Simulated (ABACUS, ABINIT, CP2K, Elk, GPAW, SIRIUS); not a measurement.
**The band gap of KTaO3**

```xyz
5
Lattice="3.9883 0.0000 0.0000 0.0000 3.9883 0.0000 0.0000 0.0000 3.9883" Properties=species:S:1:pos:R:3 pbc="T T T"
Ta    0.0000    0.0000    0.0000
K     1.9942    1.9942    1.9942
O     0.0000    0.0000    1.9942
O     0.0000    1.9942    0.0000
O     1.9942    0.0000    0.0000
```

```csv
rung,level,program and potentials,cutoff (eV),k mesh,task,spin,core time,chip,band gap (eV),notes
GGA,PBE,"ABINIT, JTH PAW PBE v2.0",626,6 × 6 × 6,single point,off,-,Arm Neoverse V1,(a),8 valence electrons an atom on average; mesh may miss the edge
GGA,PBE,"CP2K, GTH_SOC_POTENTIALS Ta GTH-PBE-q13, K GTH-PBE-q9, O GTH-PBE-q6; DZVP-MOLOPT-SR-GTH basis",-,7 × 7 × 7,band structure,"SOC, no magnetisation",-,Arm Neoverse V2,1.95,atomic basis; 8 valence electrons an atom on average; SOC added after the SCF; from the band path
LDA,LDA,"ABACUS, PseudoDojo NC SR 0.4.1 LDA stringent, plane waves",1796,6 × 6 × 6,single point,off,-,Intel Xeon 6975P-C Granite Rapids,(b),10.8 valence electrons an atom on average; mesh may miss the edge
LDA,LDA,"Elk, all-electron APW+lo",-,7 × 7 × 7,band structure,off,-,Intel Xeon 6975P-C Granite Rapids,2.07,from the band path
GGA,PBEsol,"Elk, all-electron APW+lo",-,7 × 7 × 7,band structure,off,-,Intel Xeon 6975P-C Granite Rapids,2.14,from the band path
GGA + U (2 eV),PBEsol+U (Ta d U = 2 eV),"GPAW, PAW data sets generated for this functional",800,7 × 7 × 7,band structure,off,4.8 min,Intel Xeon Skylake/Cascade Lake,2.43,8 valence electrons an atom on average; from the band path
GGA + U (4 eV),PBEsol+U (Ta d U = 4 eV),"GPAW, PAW data sets generated for this functional",800,7 × 7 × 7,band structure,off,5.1 min,Intel Xeon Skylake/Cascade Lake,2.84,8 valence electrons an atom on average; from the band path
GGA + U (1 eV),PBEsol+U (Ta d U = 1 eV),"GPAW, PAW data sets generated for this functional",800,7 × 7 × 7,band structure,off,5.2 min,Intel Xeon Skylake/Cascade Lake,2.25,8 valence electrons an atom on average; from the band path
GGA,PBEsol,"GPAW, PAW data sets generated for this functional",800,7 × 7 × 7,band structure,off,5.5 min,Intel Xeon Skylake/Cascade Lake,(c),8 valence electrons an atom on average; from the band path
GGA + U (3 eV),PBEsol+U (Ta d U = 3 eV),"GPAW, PAW data sets generated for this functional",800,7 × 7 × 7,band structure,off,5.7 min,Intel Xeon Skylake/Cascade Lake,2.63,8 valence electrons an atom on average; from the band path
GGA + U (8 eV),PBEsol+U (Ta d U = 8 eV),"GPAW, PAW data sets generated for this functional",800,7 × 7 × 7,band structure,off,5.9 min,Intel Xeon Skylake/Cascade Lake,3.86,8 valence electrons an atom on average; from the band path
GGA + U (6 eV),PBEsol+U (Ta d U = 6 eV),"GPAW, PAW data sets generated for this functional",800,7 × 7 × 7,band structure,off,6.3 min,Intel Xeon Skylake/Cascade Lake,3.32,8 valence electrons an atom on average; from the band path
LDA,LDA,"SIRIUS, all-electron FP-LAPW, apw+lo standard",-,7 × 7 × 7,band structure,off,-,Arm Neoverse V1,2.07,from the band path
```

Times are single runs on shared hosts, so they are rough; meshes, cutoffs and the tasks' sizes weigh on the time. Gaps are the least found on the k mesh or the band path, and a mesh can miss the band edges. The cell comes from a database and isn't always the measured one. Meshes differ between rows, which moves values too. All levels ran on this one cell, unrelaxed unless noted. Meshes are those of the run's cell of 5 atoms unless a note names another. Runs on faulty files, with rough fits or with known faults for this quantity aren't shown.

Q: Estimate the values left out from the other rows.

A: (a) 2.18 eV; (b) 2.08 eV; (c) 2.09 eV.
